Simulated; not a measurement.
Input and command of a plane-wave DFT calculation:

```yaml
crystal:
  lattice:
    - [2.606, 1.5045748015, 4.7853333333]
    - [-2.606, 1.5045748015, 4.7853333333]
    - [0.0, -3.009149603, 4.7853333333]
  atoms:
    - { symbol: Li, position: [0.379, 0.379, 0.379] }
    - { symbol: Li, position: [0.621, 0.621, 0.621] }
    - { symbol: Nb, position: [0.1457, 0.1457, 0.1457] }
    - { symbol: Nb, position: [0.8543, 0.8543, 0.8543] }
    - { symbol: O, position: [0.546, 0.943, 0.225] }
    - { symbol: O, position: [0.225, 0.546, 0.943] }
    - { symbol: O, position: [0.943, 0.225, 0.546] }
    - { symbol: O, position: [0.454, 0.057, 0.775] }
    - { symbol: O, position: [0.775, 0.454, 0.057] }
    - { symbol: O, position: [0.057, 0.775, 0.454] }
basis:
  ecutwfc: 420
kpoints:
  mp_grid: { grid: [6, 6, 6] }
hamiltonian:
  xc: pbe
  dispersion: d3bj
scf:
  occupations: { method: gaussian, width: 0.1 }
output:
  forces: true
  stress: true
  eigenvalues: true
relax:
  adjacent_minimum: "off"
  f_tol: 0.05
  max_steps: 70
  cell: { stress_tol: 0.5 }
```

```bash
dft run input.yaml --threads 2 --pin off --max-ram 5120MiB --backend cpu --events-out ev --progress --plain --runs-dir out
```

Processor: AMD EPYC 9R45 96-Core Processor (Zen 5), 2 threads, on a host shared with other jobs.

Problem. Estimate time, memory and problem size.

Solution. About 15 s on 2 threads of AMD EPYC 9R45 96-Core Processor (Zen 5), on a shared host, peak memory 0.58 GiB. It solves 44 bands at 40 k points (the mesh reduced by symmetry) with about 2157 plane waves (on the last cell), in 42 SCF iterations over 7 ionic steps.